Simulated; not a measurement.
Clean, relaxed (001) surface of HfS2, space group P-3m1 (No. 164) (top face towards +c; atoms held fixed, by place in the list: 1, 2, 3):

```
CELL_PARAMETERS angstrom
3.60586 0.00000 0.00000
-1.80293 3.12277 0.00000
0.00000 0.00000 25.68321
ATOMIC_POSITIONS crystal
S 0.66667 0.33333 0.33096
Hf 0.00000 0.00000 0.38766
S 0.33333 0.66667 0.44437
S 0.66667 0.33333 0.55640
Hf 0.00000 0.00000 0.61314
S 0.33333 0.66667 0.67000
```

Method: DFT PBE+D3(BJ), scalar-relativistic, plane waves, PAW. Settings: cutoff 420 eV, Γ-centred mesh 9×9×1 on the computed 6-atom cell, Gaussian smearing of 0.05 eV; no spin polarisation. The cell repeats along c with a dipole correction in the vacuum.

With the adsorbate the run is spin-polarised, so any moments that the slab's own atoms take up count into E_ads.

E_ads counts from the clean slab and the free adsorbate (spin-polarised where it has unpaired electrons); negative means bound. With the adsorbate the cell is lengthened along c to keep the vacuum.

Task: CH is put on the top face (one adsorbate per 11.3 Å²) at each of these sites and relaxed. Order them from strongest to weakest binding.
A. hollow (S-S-S) at (0.67, 0.33)
B. top (S) at (0.33, 0.67)
C. bridge (S-S) at (0.83, 0.67)

Result: C (-3.01 eV), A (-2.24 eV), B (-1.59 eV).

Each end is the local minimum or symmetric point that its start leads to.

Wall times, where recorded: PBE+D3(BJ) cell relaxation (3 atoms), 49 s; PBE+D3(BJ) relaxation (5 runs, 2 to 8 atoms), 48 s to 17 min each. They ran on one thread of various AMD EPYC, Arm Neoverse and Intel Xeon processors (where recorded). Each time covers all that its run computed. Some hosts were shared, and the program was a development build.
